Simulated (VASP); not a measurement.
Write the native input for VASP 6.6.1 that does the following.

```
Task                   : relaxation of cell and atoms
Functional             : PBE
Potentials or basis    : VASP PAW PBE potentials, release 64 (Pt, Al)
Cutoff                 : 600 eV
k mesh                 : 5 × 5 × 5
Occupations            : fermi-dirac, width 0.05 eV
Spin                   : no spin polarisation
Target pressure        : 2 GPa
Further INCAR settings : ALGO = Normal; EDIFF = 1e-06; IBRION = 2; EDIFFG = -0.01; NSW = 40; ISIF = 3
Target pressure        : 2 GPa
```

The structure of AlPt lies in POSCAR:

```
AlPt
1.0
    4.8789320700      0.0000000000      0.0000000000
    0.0000000000      4.8789320700      0.0000000000
    0.0000000000      0.0000000000      4.8789320700
Pt Al
4 4
Direct
    0.8449369400      0.6550630600      0.3449369400
    0.6550630600      0.3449369400      0.8449369400
    0.3449369400      0.8449369400      0.6550630600
    0.1550630600      0.1550630600      0.1550630600
    0.1559679000      0.3440321000      0.6559679000
    0.3440321000      0.6559679000      0.1559679000
    0.6559679000      0.1559679000      0.3440321000
    0.8440321000      0.8440321000      0.8440321000
```

The cell is a database's computed one.

One way to write it, as run:

INCAR

```
SYSTEM = AlPt
  ALGO = Normal
  EDIFF = 1E-6
  EDIFFG = -0.01
  ENCUT = 600
  GGA = PE
  IBRION = 2
  ISIF = 3
  ISMEAR = -1
  LASPH = .TRUE.
  LCHARG = .FALSE.
  LREAL = .FALSE.
  LWAVE = .FALSE.
  NELM = 60
  NSW = 40
  PREC = Accurate
  PSTRESS = 20
  SIGMA = 0.05
```

KPOINTS

```
k-points
0
G
  5 5 5
  0 0 0
```

Potentials or basis: VASP PAW PBE potentials, release 64 (Pt, Al).

Launch:

```console
$ cat potpaw_PBE.64/Pt/POTCAR potpaw_PBE.64/Al/POTCAR > POTCAR
$ mpirun -np 1 vasp_std > vasp.out
```

Results of the run:

| Property | Result |
| --- | --- |
| Relaxed volume | 14.69 Å³/atom |
| Relaxed cell | a = 4.899 Å, b = 4.899 Å, c = 4.899 Å, α = 90.00°, β = 90.00°, γ = 90.00° |
| Space group after relaxing (to 0.05 Å) | P2_13 (No. 198) |
| Energy change on relaxing (the enthalpy is what falls) | -3.4 meV/atom |
| Ionic steps | 4 |
| Pressure after relaxing | 2.0 GPa |
| Largest force after relaxing | 0.010 eV/Å |
| Band gap on the k mesh | none (metal or under the smearing width) |

Caveat: the cell is relaxed towards a set pressure, so the enthalpy falls and the energy may rise.

Run time: 4.8 min on 1 thread of AMD EPYC 7571, with other jobs on the host, peak memory 0.23 GiB.
